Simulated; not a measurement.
P2W:

```xyz
6
Lattice="4.2500 -1.5840 0.0000 4.2500 1.5840 0.0000 -3.6613 0.0000 6.5066" Properties=species:S:1:pos:R:3 pbc="T T T"
W    -1.2420    0.0000    4.5969
W     6.0807    0.0000    1.9097
P     1.2017    0.0000    3.9248
P     3.6370    0.0000    2.5818
P     3.7539    0.0000    6.3498
P     1.0848    0.0000    0.1568
```

* Program: an electronic-structure code
* Task: relaxation of cell and atoms
* Functional: r2SCAN
* Potentials or basis: built-in PAW
* Cutoff: 500 eV (not typed: the program's choice for these potentials)
* k mesh: 9 × 9 × 4
* Occupations: fermi-dirac, width 0.05 eV
* Spin: no spin polarisation

At the start: volume 14.60 Å³/atom.

**Question.** Where does the relaxation end?

**Answer.** It ends after 6 steps and the volume is 14.71 Å³/atom (+0.7 %); space group C2/m (No. 12, to 0.05 Å).

The path:
```
step  energy change (eV)  largest force (eV/Å)  volume (Å³)
   1              0.0000                0.2721        87.60
   2             -0.0126                0.0537        88.25
   3             -0.0131                0.0299        88.26
   4             -0.0133                0.0220        88.22
   5             -0.0133                0.0028        88.23
   6             -0.0135                0.0028        88.23
```

Final structure:
```yaml
crystal:
  lattice:
    - [4.24274, -1.59535, 0.00166]
    - [4.24274, 1.59535, 0.00166]
    - [-3.65255, 0.00000, 6.51613]
  atoms:
    - { symbol: W, position: [0.15792, 0.15792, 0.70652] }
    - { symbol: W, position: [0.84208, 0.84208, 0.29348] }
    - { symbol: P, position: [0.39980, 0.39980, 0.59880] }
    - { symbol: P, position: [0.60020, 0.60020, 0.40120] }
    - { symbol: P, position: [0.86156, 0.86156, 0.97472] }
    - { symbol: P, position: [0.13844, 0.13844, 0.02528] }
```

Caveat: the plane-wave basis is chosen anew once the cell has moved, so the energies of steps on either side of that aren't comparable; the PAW data sets come from PBE, with cores solved anew for the run's functional, which leaves a small shift of forces and pressure.

A run of the r2SCAN cell relaxation behind this (6 atoms in its input) took 96 s (wall time) on 2 threads of Arm Neoverse V2, with a peak memory of 0.89 GiB. Command: `dft run input.yaml --threads 2 --pin off --max-ram 5632MiB --backend cpu --events-out ev --progress --plain --runs-dir out`. The host was shared with other jobs. The program was a development build.
